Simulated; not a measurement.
Varying the input for Os

All trials start from this input:

```yaml
crystal:
  lattice:
    - [0.0, 1.9220413878, 1.9220413878]
    - [1.9220413878, 0.0, 1.9220413878]
    - [1.9220413878, 1.9220413878, 0.0]
  atoms:
    - { symbol: Os, position: [0.0, 0.0, 0.0] }
basis:
  ecutwfc: 420
kpoints:
  mp_grid: { grid: [10, 10, 10] }
hamiltonian:
  xc: pbe
scf:
  occupations: { method: gaussian, width: 0.1 }
output:
  forces: true
  stress: true
  eigenvalues: true
```

Command:

```bash
dft run input.yaml --threads 1 --pin off --max-ram 1331MiB --backend cpu --events-out ev --progress --plain --runs-dir out
```

The run converges in 6 SCF iterations on 47 irreducible k-points: pressure 4.27 GPa, no gap.

The inputs are trials, many of them unsound on purpose. Their numbers show the effect of the settings and aren't properties of the material. Each trial's input is given as a difference from the reference's; energies are extrapolated to zero smearing where there is one, and pressure is positive in compression. Charged cells sit in a uniform background, and their pressures hang on that convention.

Problem. Trial 1 (strained):

```diff
 crystal:
   lattice:
-    - [0.0, 1.9220413878, 1.9220413878]
-    - [1.9220413878, 0.0, 1.9220413878]
-    - [1.9220413878, 1.9220413878, 0.0]
+    - [0.1181759845, 2.2733639149, 2.178855191]
+    - [1.7919284741, 0.2531331531, 2.0438980223]
+    - [1.9024930822, 2.2489713544, 0.142568545]
   atoms:
-    - { symbol: Os, position: [0.0, 0.0, 0.0] }
+    - { symbol: Os, position: [0.0, 0.0, 0.0], spin: 0.5 }
+total_charge: 0.5
 basis:
-  ecutwfc: 420
+  ecutwfc: 270
 kpoints:
-  mp_grid: { grid: [10, 10, 10] }
+  mp_grid: { grid: [4, 4, 4], shift: [0.25, 0.25, 0.25] }
 hamiltonian:
-  xc: pbe
+  xc: lda
 scf:
+  lower_state_search: "off"
+  mixing: { algorithm: anderson, beta: 0.085, globalisation: backtrack }
+  initial_density: { chi_scale: 0, normalization: atom }
+  max_iter: 64
 output:
+  populations: true
+magnetization:
+  spin_polarized: true
```

What does the program give?

Solution. The run converges in 25 SCF iterations on 64 irreducible k-points: pressure -15.73 GPa (with the neutralising background of the charged cell), no gap, cell moment 0.00 μB. It warns that the cutoff lies under the recommended one, 420 eV for these potentials; that the starting moments were lost; that the state wasn't tested for a lower one.

Problem. Trial 2:

```diff
 basis:
-  ecutwfc: 420
+  ecutwfc: 400
 kpoints:
-  mp_grid: { grid: [10, 10, 10] }
+  mp_grid: { grid: [3, 3, 4], shift: [0.5, 0.5, 0.5] }
 scf:
+  convergence: { dr2_threshold: "1e-2 eV" }
```

What does the program give?

Solution. The run converges in 6 SCF iterations on 12 irreducible k-points: energy 42.1 meV per atom below the reference, pressure 4.00 GPa, no gap. It warns that the cutoff lies under the recommended one, 420 eV for these potentials; that the SCF threshold is loose for the forces; that the SCF threshold is loose for the stress; that the mesh lowers the symmetry.

Problem. Trial 3 (volume scaled):

```diff
 crystal:
   lattice:
-    - [0.0, 1.9220413878, 1.9220413878]
-    - [1.9220413878, 0.0, 1.9220413878]
-    - [1.9220413878, 1.9220413878, 0.0]
+    - [0.0, 1.8383664527, 1.8383664527]
+    - [1.8383664527, 0.0, 1.8383664527]
+    - [1.8383664527, 1.8383664527, 0.0]
 scf:
+  algorithm: direct_min
+  max_iter: 82
```

What happens?

Solution. The run converges in 4 SCF iterations on 47 irreducible k-points: energy 410 meV per atom above the reference, pressure 78.75 GPa, no gap.

Problem. Trial 4:

```diff
 crystal:
   atoms:
-    - { symbol: Os, position: [0.0, 0.0, 0.0] }
+    - { symbol: Os, position: [0.139, 0.958, 0.395] }
 basis:
-  ecutwfc: 420
+  ecutwfc: "13 Ha"
+  ecutrho_ratio: -4
 hamiltonian:
-  xc: pbe
+  xc: r2scan
 scf:
+  max_iter: 99
 output:
+  dos: { method: smearing }
```

What happens?

Solution. The program refuses the input:

```text
Error: YAML parse error: error: line 10 column 18: invalid u32
```

Next try, with these keys changed back:

```diff
 basis:
-  ecutrho_ratio: -4
```

The run converges in 6 SCF iterations on 47 irreducible k-points: pressure -3.37 GPa, no gap. It warns that the cutoff lies under the recommended one, 500 eV for these potentials.

Problem. Trial 5 (strained):

```diff
 crystal:
   lattice:
-    - [0.0, 1.9220413878, 1.9220413878]
-    - [1.9220413878, 0.0, 1.9220413878]
-    - [1.9220413878, 1.9220413878, 0.0]
+    - [0.0044670567, 1.8960960747, 1.9149981441]
+    - [1.8818303647, -0.0108588326, 1.9303240334]
+    - [1.889507105, 1.9190987043, -0.0185355729]
 basis:
-  ecutwfc: 420
+  ecutwfc: "9 Ha"
+  ecutrho_ratio: 10
 scf:
-  occupations: { method: gaussian, width: 0.1 }
+  occupations: { method: fermi_dirac, width: "300 K" }
+  mixing: { ndim: 1 }
+  initial_density: { chi_scale: 0, normalization: atom }
+  max_iter: 100
```

What happens?

Solution. The run converges in 10 SCF iterations on 504 irreducible k-points: energy 1.45 eV per atom above the reference, pressure 19.69 GPa (unreliable at so low a cutoff), no gap. It warns that the cutoff lies under the recommended one, 420 eV for these potentials.

Problem. Trial 6:

```diff
 scf:
-  occupations: { method: gaussian, width: 0.1 }
+  occupations: { method: fermi_dirac, width: 0.041 }
+  mixing: { ndim: 6, preconditioner: none }
+  max_iter: 62
```

What does the program give?

Solution. The run converges in 6 SCF iterations on 47 irreducible k-points: energy 0.02 meV per atom below the reference, pressure 4.27 GPa, no gap.

Wall-clock times, where recorded: PBE single point (5 runs), 0.94 to 7.1 s each; r2SCAN single point, 3.4 s; LDA single point, 6.8 s. They ran on one thread (processor not recorded). This isn't a like-for-like benchmark. The program was a development build.
